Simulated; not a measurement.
All numbers below come from DFT PBE, scalar-relativistic, plane waves, PAW. Settings: cutoff 420 eV, Γ-centred meshes spaced at most about 0.3 Å⁻¹ (2π included), Gaussian smearing. No spin polarisation.

Temperature and zero-point effects are left out.

Two relaxed structures of SnO₂:

A. Space group R-3m (No. 166), trigonal, a = 3.233 Å, c = 14.823 Å. Sn is surrounded by 6 O at 2.12 Å; O is surrounded by 3 Sn at 2.12 Å.

B. Space group I4_1/amd (No. 141), tetragonal, a = 4.052 Å, c = 10.363 Å. Sn is surrounded by 6 O at 2.09–2.10 Å; around O lie 3 Sn at 2.09–2.10 Å.

Task: Which is lower in energy, and by how much?

Result: B is lower, by 92 meV/atom. A has the cadmium chloride type, space group R-3m (No. 166), 14.9 Å³/atom and a gap of 2.03 eV on its mesh; B has the anatase type, space group I4_1/amd (No. 141), 14.2 Å³/atom and a gap of 1.32 eV. Origin: A, invented, matching a Materials Project cell; B, reached from a Materials Project cell. Shaken at random and relaxed again, B came back. The lowest form computed isn't among them: it has the rutile type, space group P4_2/mnm (No. 136), 12.6 Å³/atom, is reached from a cell as deposited in COD and lies 57 meV/atom below the best shown.

Weakly bound directions are ill-defined at this level, which has no dispersion term (R-3m), and this can change margins and order among such cells. Kohn–Sham gaps at this level usually fall short of measured ones. Cells without such a test can be saddle points. Some candidate types were left out of the draw beforehand, so a known form may be missing.
